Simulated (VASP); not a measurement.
The system is PrIn3.

```
Pr In
1.0
     4.67070    0.00000    0.00000
     0.00000    4.67070    0.00000
     0.00000    0.00000    4.67070
Pr In
1 3
Direct
  0.00000 0.00000 0.00000
  0.50000 0.50000 0.00000
  0.50000 0.00000 0.50000
  0.00000 0.50000 0.50000
```

* Program: VASP 6.6.1
* Task: relaxation of cell and atoms
* Functional: PBEsol
* Dispersion: D4
* Potentials or basis: VASP PAW PBE potentials, release 64 (Pr_3, In_d), 4f in core
* Cutoff: 680 eV
* k mesh: 6 × 6 × 6
* Occupations: gaussian, width 0.05 eV
* Spin: collinear spin, random start
* Starting moments: [0.68, 0.0, 0.0, 0.0] μB
* Hubbard terms: Pr f U = 6 eV, J = 0.9 eV

At the start: pressure -1.9 GPa; volume 25.47 Å³/atom.

Q: Where does the relaxation end?

A: Over 3 steps the energy falls by 4.9 meV/atom and the volume is 24.68 Å³/atom (-3.1 %); space group Pm-3m (No. 221, to 0.05 Å); moment 0.00 μB per cell.

Step by step:
| step | energy change (eV) | largest force (eV/Å) | pressure (GPa) | volume (Å³) |
| --- | --- | --- | --- | --- |
| 1 | 0.0000 | 0.0000 | -1.91 | 101.89 |
| 2 | -0.0164 | 0.0000 | 0.81 | 97.47 |
| 3 | -0.0194 | 0.0000 | 0.02 | 98.70 |

Final structure:
```xyz
4
Lattice="4.6214 0.0000 0.0000 0.0000 4.6214 0.0000 0.0000 0.0000 4.6214" Properties=species:S:1:pos:R:3 pbc="T T T"
Pr    0.0000    0.0000    0.0000
In    2.3107    2.3107    0.0000
In    2.3107    0.0000    2.3107
In    0.0000    2.3107    2.3107
```

Caveat: the magnetic or orbital state may not be the lowest; U is put on an f shell that these potentials keep in the core, so it has next to no effect; the PAW data sets were made with another functional, which shifts forces and pressure a little; pairwise dispersion overbinds metals, which lowers pressure and volume.

Run time: the PBEsol+D4+U cell relaxation behind this (4 atoms in its input) took 5.6 min of wall time on one MPI rank of Intel Xeon Platinum 8488C (Sapphire Rapids). The host was shared with other jobs.
